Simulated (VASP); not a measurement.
Crystal: PdAu3.

```
CELL_PARAMETERS angstrom
4.07108 0.00000 0.00000
0.00000 4.07108 0.00000
0.00000 0.00000 4.07108
ATOMIC_POSITIONS crystal
Pd 0.00000 0.00000 0.00000
Au 0.00000 0.50000 0.50000
Au 0.50000 0.00000 0.50000
Au 0.50000 0.50000 0.00000
```

The cell comes from a database or a generator and needn't be the stable form of this composition.

Base run:

| Quantity | Value |
| --- | --- |
| Program | VASP 6.6.1 |
| Functional | PBE |
| Potentials or basis | VASP PAW PBE potentials, release 64 (Pd, Au) |
| Cutoff | 520 eV |
| k mesh | 6 × 6 × 6 |
| Occupations | methfessel-paxton, width 0.15 eV |
| Spin | no spin polarisation |

Its results: band gap on the k mesh none (metal or under the smearing width); pressure 3.1 GPa.

The run is repeated on the same cell with these changes: k mesh from 6 × 6 × 6 to 2 × 2 × 2. What comes out?

Band gap on the k mesh none (metal or under the smearing width); pressure 1.0 GPa.

Caveats: some runs use coarse meshes.

Cost: of two timed runs behind this (PBE single point; inputs of 4 atoms), the shorter needed 16 s of wall time and the longer 36 s, on one MPI rank of Intel Xeon Platinum 8375C (Ice Lake). Launch command: `mpirun -np 1 vasp_std > vasp.out`. The hosts were shared with other jobs.
